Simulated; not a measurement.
The geometry is COD entry 2209681, unchecked; take it as a test cell. The listed cell was then made from it by scaling, straining or moving an atom.

TlBiS₂: DFT, PBEsol, all-electron LAPW, scalar-relativistic. What sets it apart from a plain run of this crystal: equal xx and yy strain of -1 %.

Command: `dft run input.yaml --threads 1 --pin off --max-ram 4096MiB --backend cpu --events-out ev --progress --plain --runs-dir out` The run took 100 s on 1 thread of Intel(R) Xeon(R) Platinum 8259CL CPU @ 2.50GHz (Skylake/Cascade Lake), on a shared host, peak memory 0.72 GiB.

```yaml
crystal:
  lattice:
    - [2.0315284584, 1.1729035023, 7.29067]
    - [-2.0315284584, 1.1729035023, 7.29067]
    - [0.0, -2.3458070046, 7.29067]
  atoms:
    - { symbol: Tl, position: [0.5, 0.5, 0.5] }
    - { symbol: Bi, position: [0.0, 0.0, 0.0] }
    - { symbol: S, position: [0.2624, 0.2624, 0.2624] }
    - { symbol: S, position: [0.7376, 0.7376, 0.7376] }
kpoints:
  mp_grid: { grid: [8, 8, 8] }
  band_path:
    path:
      - [0.0, 0.0, 0.0]
      - [0.5, 0.5, 0.5]
      - [0.8160789904, 0.1839210096, 0.5]
      - [0.5, -0.1839210096, 0.1839210096]
      - [0.5, 0.0, 0.0]
      - [0.0, 0.0, 0.0]
      - [0.3419605048, -0.3419605048, 0.0]
      - [0.6580394952, 0.0, 0.3419605048]
      - [0.5, 0.0, 0.5]
    npoints: 5
scf:
  occupations: { method: fermi_dirac, width: 0.03 }
hamiltonian:
  xc: pbesol
  pseudopotentials: { kind: all_electron, lapw: { basis_error: 0.001 } }
output:
  forces: true
  stress: true
  eigenvalues: true
```

Output:

```
LAPW: plane waves up to 7.206 Å⁻¹, error target 1.0e-3 eV per atom; small_component_spin mean_spin; S in spheres of 1.232 Å, 14 of its electrons in bands, Dirac shells []; Tl in spheres of 1.590 Å, 35 of its electrons in bands, Dirac shells []; Bi in spheres of 1.581 Å, 37 of its electrons in bands, Dirac shells []
Engine: dft
Pseudopotentials: kind: all_electron
Pseudopotential: Tl, LAPW, valence charge 35, Koelling and Harmon's equation, gaussian nucleus
Pseudopotential: Bi, LAPW, valence charge 37, Koelling and Harmon's equation, gaussian nucleus
Pseudopotential: S, LAPW, valence charge 14, Koelling and Harmon's equation, gaussian nucleus
Functional definition: PBEsol
  exchange = pbesol_x
  correlation = pbesol_c
Crystal: 4 atoms, lattice volume = 104.233 Å³
Basis set: ecut = 197.85684364500307 eV, 659 PW (Γ), FFT grids on a1−a3, a2−a3, a3, exchange–correlation at level 2
Bands: 60, of which v1, the nominal top of the filled ones, is band 50 counted from 1 (49 counted from 0)
Symmetry: 12 space group operations
Space group: R-3m (ITA 166), of the structure as read, at distance tolerance 4.7e-5 Å
k-points: 65 of 512
Non-local potential: Tl, projectors of the file, none
Non-local potential: Bi, projectors of the file, none
Non-local potential: S, projectors of the file, none
Initial density: superposition of atomic densities (chi_scale 0.1, normalization cell, long waves kept (reshape's long-wave potential 0.83 eV rms))
Initial wavefunctions: plane waves of lowest kinetic energy (no species holds an atomic orbital)
Functional: x = pbesol(κ = 0.804, μ = 0.12345679012345678), c = pbesol(β = 0.046)
iter 1 solved again at ethr=2.64e-3 eV; its pass at ethr=1.00e-1 eV (dr2=2.64e0 eV) is discarded
SCF iter   1: F=—  HF=-1157872.866630 eV  |F-HF|=—  |Δ(HF+E_count)|=         —  Δρ=3.32e-2  dr2=2.64e0  ethr=2.64e-3  ⟨swp⟩=2.0  Hψ=24270  notcnv=0
preconditioner: auto → Resta (q_TF=auto, 2.710 Å⁻¹)  ε∞=3.0  [insulator: Δε(μ)=0.753 eV  Ē_g=16.254 eV  σ=0.030 eV  W_gap=1.00  n_scr=36 (ndim 8)  ℏωp=23.0 eV  f_vac=0.092  D(μ)=0.00/eV (n_scr^D=0)  ε∞_Penn≈3.0]
iter 2 solved again at ethr=1.90e-4 eV; its pass at ethr=2.64e-3 eV (dr2=1.90e-1 eV) is discarded
SCF iter   2: F=—  HF=-1157872.000466 eV  |F-HF|=—  |Δ(HF+E_count)|=   8.66e-1  Δρ=9.92e-3  dr2=1.90e-1  ethr=1.90e-4  ⟨swp⟩=2.0  Hψ=20065  notcnv=0
SCF iter   3: F=—  HF=-1157871.979663 eV  |F-HF|=—  |Δ(HF+E_count)|=         —  Δρ=6.22e-3  dr2=7.99e-2  ethr=1.90e-4  ⟨swp⟩=2.0  Hψ=11249  notcnv=0
the basis was enlarged: its passes take 131.7 KiB over the memory plan, 1 of 1 planned eigensolver slots
SCF iter   4: F=—  HF=-1157871.978316 eV  |F-HF|=—  |Δ(HF+E_count)|=   1.35e-3  Δρ=9.95e-4  dr2=1.11e-3  ethr=7.99e-5  ⟨swp⟩=2.0  Hψ=11615  notcnv=0
SCF iter   5: F=—  HF=-1157871.975581 eV  |F-HF|=—  |Δ(HF+E_count)|=   2.73e-3  Δρ=3.97e-4  dr2=1.40e-4  ethr=1.11e-6  ⟨swp⟩=2.0  Hψ=11419  notcnv=0
SCF iter   6: F=—  HF=-1157871.975611 eV  |F-HF|=—  |Δ(HF+E_count)|=   2.97e-5  Δρ=1.32e-4  dr2=2.26e-5  ethr=1.40e-7  ⟨swp⟩=3.0  Hψ=11734  notcnv=0
SCF iter   7: F=—  HF=-1157871.975638 eV  |F-HF|=—  |Δ(HF+E_count)|=   2.71e-5  Δρ=4.71e-5  dr2=4.10e-6  ethr=2.26e-8  ⟨swp⟩=3.0  Hψ=11764  notcnv=0
SCF iter   8: F=—  HF=-1157871.975638 eV  |F-HF|=—  |Δ(HF+E_count)|=   3.13e-7  Δρ=2.30e-5  dr2=7.48e-7  ethr=4.10e-9  ⟨swp⟩=3.0  Hψ=11723  notcnv=0
SCF iter   9: F=-1157871.975639 eV  HF=-1157871.975639 eV  |F-HF|=6.52e-9  |Δ(HF+E_count)|=   1.26e-6  Δρ=5.28e-6  dr2=5.55e-8  ethr=7.48e-10  ⟨swp⟩=3.0  Hψ=11997  notcnv=0
SCF 1 converged in 9 iterations: F = -1157871.975639 eV  dr2 = 5.55e-8
NSCF: frozen V_eff on 41 k-points
SCF converged after 9 iterations
Free energy (F): -1157871.975639 eV
Harris-Foulkes:  -1157871.975639 eV  (|F-HF|=6.52e-9)
Internal energy: -1157871.975613 eV  (E = F + TS)
E sigma→0 (E₀):  -1157871.975626 eV
Entropy (-TS):   -0.000026 eV (-0.007 meV/atom)
Fermi energy:    11.355184 eV
--- Per-component energies (eV) ---
  E_band       = -7096.862526
  E_kinetic    = 1331886.356856
  E_xc         = -22216.971379
  E_electrostatic = -2467541.361090  (all electrons and nuclei)
  E_smearing   = -0.000026  (= −TS)
  E_closure    = 0.000000  (closes the sum)
  E_atoms      = -1157854.670844  (free atoms, spherical and without spin; not in F)
  Σ components = -1157871.975639   (vs F -1157871.975639, Δ=0.00e0)
  Basis errors (estimates in eV, not in F): energy 3.9e-4 per atom: plane waves 3.6e-4 (2.0e-4 summed), levels above the bands 7.8e-127, relativity 1.3e-8, radial functions 2.4e-5, core shells 6.3e-8; eigenvalues (radial functions only) 8.4e-5; not estimated: angular momenta, meshes, grids; target (lapw.basis_error) 1.0e-3; muffin-tin radii S 1.232 Å, Tl 1.590 Å, Bi 1.581 Å
--- Forces (eV/Å), atoms counted from 1 ---
  atom   1  Tl    -0.00000000     0.00000000     0.00000000
  atom   2  Bi     0.00000000     0.00000000     0.00000000
  atom   3  S      0.00000000     0.00000000    -0.16370322
  atom   4  S     -0.00000000    -0.00000000     0.16370322
  max |Σ_I F_I| component: 2.31e-18 eV/Å
--- Stress (GPa, compression-positive) ---
        0.672513       0.000000       0.000000
        0.000000       0.672513       0.000000
        0.000000       0.000000       0.351762
  P = ⅓ Tr σ = 0.5656 GPa (5.656 kbar)
--- Band table (eV; the first three rows and the last of 65) ---
  k-point 0: bands = ["-193.6760", "-193.6760", "-142.2416", "-138.7345", "-138.7345", "-138.7345", "-138.7345", "-138.7321", "-138.7321", "-137.3872", "-137.3840", "-137.3840", "-137.3829", "-137.3810", "-137.3810", "-137.3806", "-114.7995", "-98.1246", "-98.1241", "-98.1183", "-98.1183", "-98.1165", "-98.1165", "-98.1164", "-80.4603", "-80.4522", "-80.4522", "-59.9989", "-59.9989", "-59.9676", "-11.8697", "-11.8697", "-11.8695", "-11.8496", "-11.8496", "-3.1943", "-1.2493", "0.4073", "0.4073", "0.4421", "0.5095", "0.5095", "2.0377", "5.7209", "8.7907", "8.8983", "8.8983", "9.4996", "9.4996", "11.2394", "11.4822", "13.0859", "13.0859", "16.7079", "17.5709", "17.5709", "17.7841", "18.1377", "18.1377", "19.3982"]
  k-point 1: bands = ["-193.6760", "-193.6760", "-142.2416", "-138.7345", "-138.7345", "-138.7345", "-138.7345", "-138.7321", "-138.7321", "-137.3872", "-137.3840", "-137.3840", "-137.3829", "-137.3810", "-137.3810", "-137.3806", "-114.7995", "-98.1246", "-98.1241", "-98.1183", "-98.1183", "-98.1165", "-98.1165", "-98.1164", "-80.4603", "-80.4522", "-80.4522", "-59.9989", "-59.9989", "-59.9676", "-11.8732", "-11.8661", "-11.8656", "-11.8518", "-11.8492", "-3.0446", "-1.2021", "0.4076", "0.4264", "0.4567", "0.5058", "0.5187", "1.9994", "5.4532", "8.3120", "8.6258", "8.8556", "9.4351", "9.4769", "10.6089", "12.2793", "13.4093", "13.8627", "15.7921", "16.4604", "16.9692", "17.3260", "18.2208", "18.8566", "19.6907"]
  k-point 2: bands = ["-193.6760", "-193.6760", "-142.2416", "-138.7345", "-138.7345", "-138.7345", "-138.7345", "-138.7321", "-138.7321", "-137.3872", "-137.3840", "-137.3840", "-137.3829", "-137.3810", "-137.3810", "-137.3806", "-114.7995", "-98.1246", "-98.1241", "-98.1183", "-98.1183", "-98.1165", "-98.1165", "-98.1164", "-80.4603", "-80.4523", "-80.4522", "-59.9990", "-59.9989", "-59.9676", "-11.8827", "-11.8614", "-11.8599", "-11.8527", "-11.8443", "-2.6125", "-1.0894", "0.3954", "0.4700", "0.4917", "0.5001", "0.5340", "1.7350", "5.2474", "6.9725", "8.1368", "8.6902", "9.3487", "9.7336", "10.1795", "13.1522", "13.3990", "14.0372", "15.4473", "15.9702", "16.3984", "16.7550", "18.7381", "19.2428", "19.7936"]
  k-point 64: bands = ["-193.6760", "-193.6760", "-142.2416", "-138.7345", "-138.7345", "-138.7345", "-138.7345", "-138.7321", "-138.7321", "-137.3872", "-137.3840", "-137.3840", "-137.3829", "-137.3810", "-137.3810", "-137.3806", "-114.7995", "-98.1246", "-98.1241", "-98.1183", "-98.1183", "-98.1165", "-98.1165", "-98.1164", "-80.4603", "-80.4522", "-80.4522", "-59.9989", "-59.9989", "-59.9676", "-11.8697", "-11.8697", "-11.8695", "-11.8496", "-11.8496", "-3.1311", "-1.4522", "0.4071", "0.4071", "0.4421", "0.5094", "0.5094", "2.5269", "5.0451", "8.9531", "8.9531", "9.3999", "9.3999", "9.4311", "10.5020", "12.4060", "13.3654", "13.3654", "15.0176", "16.5517", "16.5517", "18.3167", "18.5464", "18.6563", "18.6563"]
```
